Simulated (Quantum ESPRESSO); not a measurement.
TiNi: relaxation of cell and atoms with PBEsol

TiNi:

```
CELL_PARAMETERS angstrom
2.98807 0.00000 0.00000
0.00000 2.98807 0.00000
0.00000 0.00000 2.98807
ATOMIC_POSITIONS crystal
Ni 0.00000 0.00000 0.00000
Ti 0.50000 0.50000 0.50000
```

The cell comes from a database or a generator and needn't be the stable form of this composition.

```yaml
Program: Quantum ESPRESSO 7.5
Task: relaxation of cell and atoms
Functional: PBEsol
Potentials_or_basis: GBRV 1.5 PBEsol
Cutoff: 612 eV
Density_cutoff: 4898 eV
k_mesh: 9 × 9 × 9
Occupations: fermi-dirac, width 0.05 eV
Spin: collinear spin, ferromagnetic start
Starting_moments: "[1.0, 1.0] μB"
ASE_optimiser: BFGS
Mixing_beta: 0.3
Most_SCF_iterations: 120
SCF_threshold: 4e-10 Ry
```

```
Relaxed volume                                        : 13.09 Å³/atom
Relaxed cell                                          : a = 2.969 Å, b = 2.969 Å, c = 2.969 Å, α = 90.00°, β = 90.00°, γ = 90.00°
Space group after relaxing (to 0.05 Å)                : Pm-3m (No. 221)
Energy gained by relaxing                             : 2.3 meV/atom
Ionic steps                                           : 3
Pressure after relaxing                               : 0.0 GPa
Band gap on the k mesh                                : none (metal or under the smearing width)
Net moment                                            : 0.00 μB per cell
Absolute moment                                       : 0.00 μB per cell
Valence electrons inside the program's atomic spheres : Ni 16.96; Ti 9.98
```

The path:
```csv
step,energy change (eV),largest force (eV/Å),pressure (GPa),volume (Å³)
1,0.0000,0.0000,-3.19,26.68
2,-0.0024,0.0000,-2.25,26.53
3,-0.0046,0.0000,0.02,26.18
```

Final structure:
```yaml
crystal:
  lattice:
    - [2.96923, 0.00000, 0.00000]
    - [0.00000, 2.96923, 0.00000]
    - [0.00000, 0.00000, 2.96923]
  atoms:
    - { symbol: Ni, position: [0.00000, 0.00000, 0.00000] }
    - { symbol: Ti, position: [0.50000, 0.50000, 0.50000] }
```

Levels at points of the mesh, in eV from the Fermi level:
Spin up:
| k point | band 12 | band 13 | band 14 | band 15 | band 16 | band 17 | band 18 | band 19 |
| --- | --- | --- | --- | --- | --- | --- | --- | --- |
| (0.00, 0.00, 0.00) | -2.07 | -2.07 | -2.07 | 0.45 | 0.45 | 2.69 | 2.69 | 2.69 |
Spin down:
| k point | band 12 | band 13 | band 14 | band 15 | band 16 | band 17 | band 18 | band 19 |
| --- | --- | --- | --- | --- | --- | --- | --- | --- |
| (0.00, 0.00, 0.00) | -2.07 | -2.07 | -2.07 | 0.45 | 0.45 | 2.69 | 2.69 | 2.69 |

Run time: 3 min on 2 MPI ranks on Intel(R) Xeon(R) Processor @ 2.50GHz (Skylake/Cascade Lake), on a shared host, peak memory 0.22 GiB a rank.
